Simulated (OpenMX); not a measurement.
# InTe (Pm-3m) in OpenMX: notebook

Runs on InTe. Level: PBE. Tasks: single point.

Program: OpenMX 3.8.5. These are calculated values, not measurements. Logs are shortened: lines on timing, memory, paths and dates and some standing lists are left out, and cuts for length are marked.

### 1 The undisturbed crystal

Symmetry: Pm-3m, No. 221, cubic system. The conventional cell has a = 3.882 Å, b = 3.882 Å, c = 3.882 Å, α = 90.00°, β = 90.00°, γ = 90.00°. Te (site symmetry m-3m) is surrounded by 8 In at 3.36 Å. In (site symmetry m-3m) is surrounded by 8 Te at 3.36 Å.

The cell comes from a database or a generator and needn't be the stable form of this composition.

### 2 Single point, PBE (atoms moved at random, drawn with an rms of 0.05 Å)

The input, InTe.dat:

```
System.CurrrentDirectory             ./
System.Name                          InTe
DATA.PATH                            ./DFT_DATA13
level.of.stdout                      1
level.of.fileout                     1
Species.Number                       2
<Definition.of.Atomic.Species
  Te  Te7.0-s2p1d1           Te_PBE13
  In  In7.0-s2p1d1           In_PBE13
Definition.of.Atomic.Species>

Atoms.Number                         2
Atoms.SpeciesAndCoordinates.Unit     FRAC
<Atoms.SpeciesAndCoordinates
    1  Te    0.5025930000    0.5042600000    0.4980640000   8.000  8.000
    2  In    0.0013590000    0.0099140000    0.0075650000   6.500  6.500
Atoms.SpeciesAndCoordinates>

Atoms.UnitVectors.Unit               Ang
<Atoms.UnitVectors
     3.8823560000    0.0000000000    0.0000000000
     0.0000000000    3.8823560000    0.0000000000
     0.0000000000    0.0000000000    3.8823560000
Atoms.UnitVectors>

scf.XcType                           GGA-PBE
scf.SpinPolarization                 off
scf.ElectronicTemperature            580.226
scf.energycutoff                     500.0
scf.maxIter                          100
scf.EigenvalueSolver                 band
scf.Kgrid                            7 7 7
scf.Mixing.Type                      rmm-diisk
scf.Init.Mixing.Weight               0.05
scf.Min.Mixing.Weight                0.001
scf.Max.Mixing.Weight                0.3
scf.Mixing.History                   25
scf.Mixing.StartPulay                8
scf.criterion                        1.0e-8
scf.stress.tensor                    on
MD.Type                              nomd
```

Potentials or basis: OpenMX 2013 PBE set, Te7.0-s2p1d1, In7.0-s2p1d1, grid cutoff 500 Ry.

Run with:

```sh
openmx InTe.dat -nt 1 > InTe.std
```

InTe.out:

```text
Required cutoff energy (Ryd) for 3D-grids = 500.0000
      Used cutoff energy (Ryd) for 3D-grids = 534.6861, 534.6861, 534.6861
  Num. of grids of a-, b-, and c-axes = 54, 54, 54

  Num.Grid1.    54
  Num.Grid2.    54
  Num.Grid3.    54

  Cell_Volume =    394.895856009393 (Bohr^3)
  GridVol     =      0.002507848499 (Bohr^3)
  Cell vectors (bohr) of the grid cell (gtv)
    gtv_a =  0.135862759817,  0.000000000000,  0.000000000000
    gtv_b =  0.000000000000,  0.135862759817,  0.000000000000
    gtv_c =  0.000000000000,  0.000000000000,  0.135862759817
    |gtv_a| =  0.135862759817
    |gtv_b| =  0.135862759817
    |gtv_c| =  0.135862759817

***********************************************************

***********************************************************
                  SCF history at MD= 1
***********************************************************

   SCF=   1  NormRD=  1.000000000000  Uele= -24.318744550847
   SCF=   2  NormRD=  0.508200359634  Uele= -24.310583915791
   SCF=   3  NormRD=  0.446115333696  Uele= -24.303427881409
   SCF=   4  NormRD=  0.198886163804  Uele= -24.280735123231
   SCF=   5  NormRD=  0.100561916782  Uele= -24.289223723767
   SCF=   6  NormRD=  0.062224480175  Uele= -24.305518300757
   SCF=   7  NormRD=  0.042193578122  Uele= -24.320642873831
   SCF=   8  NormRD=  0.029462793508  Uele= -24.332642931983
   SCF=   9  NormRD=  0.003712947101  Uele= -24.363939591327
   SCF=  10  NormRD=  0.000157761135  Uele= -24.364241249036
   SCF=  11  NormRD=  0.000034961619  Uele= -24.364303181722
   SCF=  12  NormRD=  0.000000545752  Uele= -24.364306139329
   SCF=  13  NormRD=  0.000000087421  Uele= -24.364306171172
   SCF=  14  NormRD=  0.000000004950  Uele= -24.364306188540
   SCF=  15  NormRD=  0.000000000630  Uele= -24.364306187733

***********************************************************
        Total energy (Hartree) at MD = 1
***********************************************************

  Uele.        -24.364306187733

  Ukin.        108.173960199915
  UH0.       -1356.877427860376
  UH1.           0.003491549154
  Una.         -84.654078710891
  Unl.         -23.163597474017
  Uxc0.        -12.675406646849
  Uxc1.        -12.675406646849
  Ucore.      1225.546186779832
  Uhub.          0.000000000000
  Ucs.           0.000000000000
  Uzs.           0.000000000000
  Uzo.           0.000000000000
  Uef.           0.000000000000
  UvdW           0.000000000000
  Utot.       -156.322278810081

  Note:
[... 19 lines left out ...]
  (see also PRB 72, 045121(2005) for the energy contributions)

  Chemical potential (Hartree)      -0.143124756054

***********************************************************
           Eigenvalues (Hartree) of SCF KS-eq.
***********************************************************

   Chemical Potential (Hatree) =  -0.14312475605445
   Number of States            =  28.99999999999996
   Eigenvalues
              Up-spin           Down-spin

   kloop=0
   k1=  -0.42857 k2=  -0.42857 k3=  -0.42857

    1   -1.47503966090129  -1.47503966090129
    2   -1.47503190805794  -1.47503190805794
    3   -1.47503112182704  -1.47503112182704
    4   -1.47461039086519  -1.47461039086519
    5   -1.47460603408076  -1.47460603408076
    6   -0.67838588805094  -0.67838588805094
[... 12 lines left out ...]
   19    0.72185747395795   0.72185747395795
   20    1.11279248726188   1.11279248726188

   kloop=1
   k1=  -0.42857 k2=  -0.42857 k3=  -0.28571

    1   -1.47504258606730  -1.47504258606730
    2   -1.47501848915767  -1.47501848915767
    3   -1.47501440879265  -1.47501440879265
    4   -1.47469957637115  -1.47469957637115
    5   -1.47461089232300  -1.47461089232300
    6   -0.67888970744728  -0.67888970744728
[... 12 lines left out ...]
   19    0.61510061259758   0.61510061259758
   20    1.27388972722944   1.27388972722944

   [... 169 further k-points ...]

   kloop=171
   k1=   0.00000 k2=  -0.00000 k3=   0.00000

    1   -1.47500683956765  -1.47500683956765
    2   -1.47500093232547  -1.47500093232547
    3   -1.47498045643803  -1.47498045643803
    4   -1.47497188870212  -1.47497188870212
    5   -1.47497172876313  -1.47497172876313
    6   -0.67907016939643  -0.67907016939643
[... 12 lines left out ...]
   19    0.63972802516541   0.63972802516541
   20    1.90162914006935   1.90162914006935

***********************************************************
                   Mulliken populations
***********************************************************

  Total spin moment (muB)   0.000000000

                    Up spin      Down spin     Sum           Diff
      1   Te      8.066840500  8.066840500  16.133681000   0.000000000
      2   In      6.433159500  6.433159500  12.866319000   0.000000000

 Sum of MulP: up   =    14.50000 down          =    14.50000
              total=    29.00000 ideal(neutral)=    29.00000

  Decomposed Mulliken populations

    1   Te          Up spin      Down spin     Sum           Diff
            multiple
  s           0    0.980369644  0.980369644   1.960739289   0.000000000
   sum over m      0.980369644  0.980369644   1.960739289   0.000000000
  s           1   -0.004402578 -0.004402578  -0.008805156   0.000000000
   sum over m     -0.004402578 -0.004402578  -0.008805156   0.000000000
   sum over m+mul  0.975967067  0.975967067   1.951934133   0.000000000
  px          0    0.697001568  0.697001568   1.394003135   0.000000000
  py          0    0.697028071  0.697028071   1.394056142   0.000000000
  pz          0    0.697077768  0.697077768   1.394155536   0.000000000
   sum over m      2.091107407  2.091107407   4.182214814   0.000000000
   sum over m+mul  2.091107407  2.091107407   4.182214814   0.000000000
  d3z^2-r^2   0    0.999997069  0.999997069   1.999994137   0.000000000
  dx^2-y^2    0    0.999997139  0.999997139   1.999994278   0.000000000
  dxy         0    0.999923671  0.999923671   1.999847342   0.000000000
  dxz         0    0.999923992  0.999923992   1.999847984   0.000000000
  dyz         0    0.999924156  0.999924156   1.999848311   0.000000000
   sum over m      4.999766027  4.999766027   9.999532053   0.000000000
   sum over m+mul  4.999766027  4.999766027   9.999532053   0.000000000

    2   In          Up spin      Down spin     Sum           Diff
            multiple
  s           0    0.851443584  0.851443584   1.702887169   0.000000000
   sum over m      0.851443584  0.851443584   1.702887169   0.000000000
  s           1    0.009939850  0.009939850   0.019879701   0.000000000
   sum over m      0.009939850  0.009939850   0.019879701   0.000000000
   sum over m+mul  0.861383435  0.861383435   1.722766870   0.000000000
  px          0    0.191156269  0.191156269   0.382312537   0.000000000
  py          0    0.191118013  0.191118013   0.382236026   0.000000000
  pz          0    0.191043320  0.191043320   0.382086640   0.000000000
   sum over m      0.573317601  0.573317601   1.146635203   0.000000000
   sum over m+mul  0.573317601  0.573317601   1.146635203   0.000000000
  d3z^2-r^2   0    0.999733428  0.999733428   1.999466856   0.000000000
  dx^2-y^2    0    0.999733230  0.999733230   1.999466459   0.000000000
  dxy         0    0.999662606  0.999662606   1.999325211   0.000000000
  dxz         0    0.999664159  0.999664159   1.999328317   0.000000000
  dyz         0    0.999665042  0.999665042   1.999330085   0.000000000
   sum over m      4.998458464  4.998458464   9.996916928   0.000000000
   sum over m+mul  4.998458464  4.998458464   9.996916928   0.000000000

***********************************************************
       xyz-coordinates (Ang) and forces (Hartree/Bohr)
***********************************************************

<coordinates.forces
  2
    1    Te     1.95124   1.95772   1.93366  -0.000087440984  0.000358034869  0.000596594682
    2    In     0.00528   0.03849   0.02937   0.000029999754 -0.000316058983 -0.000758734323
coordinates.forces>

***********************************************************
       Fractional coordinates of the final structure
***********************************************************

     1     Te     0.50259300000000   0.50426000000000   0.49806400000000
     2     In     0.00135900000000   0.00991400000000   0.00756500000000
```

InTe.std:

```text
*******************************************************
 Welcome to OpenMX   Ver. 3.8.5
 Copyright (C), 2002-2014, T. Ozaki
 OpenMX comes with ABSOLUTELY NO WARRANTY.
 This is free software, and you are welcome to
 redistribute it under the constitution of the GNU-GPL.
*******************************************************
[... 216 lines left out ...]
  Uzs   =       0.000000000000
  Uzo   =       0.000000000000
  Uef   =       0.000000000000
  UvdW  =       0.000000000000
  Utot  =    -156.322278810081

*******************************************************
             MD or geometry opt. at MD = 1
*******************************************************

outputting data on grids to files...

The calculation was normally finished.
```

It took 54 s on 1 thread of Arm Neoverse N1, shared host; peak memory 0.78 GiB.

These settings aren't checked as converged: the numbers below hold their error.

Results:

```
Free energy            : -4253.7634 eV
Pressure               : 2.9 GPa
Largest force          : 0.042 eV/Å
Band gap on the k mesh : none (metal or under the smearing width)
Mulliken charges       : Te -0.13; In +0.13 e
```

Caveat: Mulliken charges move with the basis; the basis of atomic orbitals isn't converged, which shifts pressures, moduli and gaps.

### 3 Single point, PBE (atoms moved at random, drawn with an rms of 0.05 Å)

InTe.dat, as its differences from that of step 2:

```diff
@@ -7,4 +7,4 @@
 <Definition.of.Atomic.Species
-  Te  Te7.0-s2p1d1           Te_PBE13
-  In  In7.0-s2p1d1           In_PBE13
+  Te  Te7.0-s3p2d2           Te_PBE13
+  In  In7.0-s3p2d1           In_PBE13
 Definition.of.Atomic.Species>
```

Potentials or basis: OpenMX 2013 PBE set, Te7.0-s3p2d2, In7.0-s3p2d1, grid cutoff 500 Ry.

Run with:

```sh
openmx InTe.dat -nt 1 > InTe.std
```

Run time: 99 s. Hardware: 1 thread of Arm Neoverse N1, shared host; peak memory 1 GiB.

Results (log left out):

| Property | Result |
| --- | --- |
| Free energy | -4254.1231 eV |
| Pressure | 0.8 GPa |
| Largest force | 0.036 eV/Å |
| Band gap on the k mesh | none (metal or under the smearing width) |
| Mulliken charges | Te -0.52; In +0.52 e |

Forces in eV/Å, atoms in the order of the input:
```
Te  -0.004  0.015  0.025
In   0.001 -0.013 -0.033
```

Levels at points of the mesh, in eV from the Fermi level:
| k point | band 11 | band 12 | band 13 | band 14 | band 15 | band 16 | band 17 | band 18 |
| --- | --- | --- | --- | --- | --- | --- | --- | --- |
| (0.00, 0.00, 0.00) | -12.09 | -3.33 | -1.34 | -1.34 | -1.33 | 4.48 | 4.49 | 7.18 |

Caveat: Mulliken charges move with the basis; the basis of atomic orbitals isn't converged, which shifts pressures, moduli and gaps.

(Part 1 of 2 ends here.)
